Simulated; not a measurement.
Calculated electric field gradients for Si3N4

The cell is a COD entry, taken as it stands.

Space group P31c (No. 159); a = 7.7809, c = 5.6407 Å, γ = 120.00°.

| site | Wyckoff | site symmetry | x | y | z |
| --- | --- | --- | --- | --- | --- |
| Si1 | 6c | 1 | 0.0808 | 0.5182 | 0.6898 |
| Si7 | 6c | 1 | 0.2506 | 0.1688 | 0.4741 |
| N13 | 2a | 3.. | 0.0000 | 0.0000 | 0.5000 |
| N15 | 2b | 3.. | 0.3333 | 0.6667 | 0.6368 |
| N17 | 6c | 1 | 0.6570 | 0.6142 | 0.4674 |
| N23 | 6c | 1 | 0.3102 | 0.3160 | 0.7279 |

One atom of each set is listed.

Level of theory: DFT, PBE, plane waves and PAW, scalar-relativistic, 420 eV cutoff, Γ-centred 4×4×5 k-points, Fermi–Dirac smearing 0.02 eV.

Conventions: |V_zz| ≥ |V_yy| ≥ |V_xx|, η = (V_xx − V_yy)/V_zz, C_Q = eQV_zz/h.

¹⁴N: I = 1, Q = 20.44 mb. Nuclear quadrupole moments: year-2017 set (Pyykkö).

(1) What field gradients does the calculation give at each kind of site?

Answers

(1) 

```
site  atoms          first shell  V_xx, V_yy, V_zz (10²¹ V/m²)     η  C_Q (MHz)
 Si1      6   4 N at 1.72–1.82 Å            -0.23, -1.85, 2.08  0.78          –
 Si7      6   4 N at 1.68–1.76 Å             0.60, 1.08, -1.68  0.29          –
 N13      2       3 Si at 1.73 Å             2.58, 2.58, -5.17  0.00      -2.55
 N15      2       3 Si at 1.74 Å             1.86, 1.86, -3.73  0.00      -1.84
 N17      6  3 Si at 1.75–1.82 Å             2.08, 2.77, -4.85  0.14      -2.40
 N23      6  3 Si at 1.68–1.75 Å             1.88, 2.60, -4.48  0.16      -2.22
```

An axis of threefold or higher order runs through N13 and N15, so V_zz lies along it and η is zero. At N17 and N23 V_zz stands upright on the plane through its three neighbours (within 4°) in each case.

Si has no stable isotope with a ground-state quadrupole moment in the table, so no C_Q is given.

The largest force is 1.9 eV/Å, so the atoms aren't at the calculated equilibrium and relaxing them would move these values.

The run took 37 s of wall time (37 s of CPU time) and 0.71 GiB at its peak, on 1 thread of Intel Xeon Platinum 8375C CPU @ 2.90GHz (Ice Lake) (x86_64; 4 cores open to the job, memory cap 2.5 GiB, no GPU), a shared host with a load of 0.1 a core.
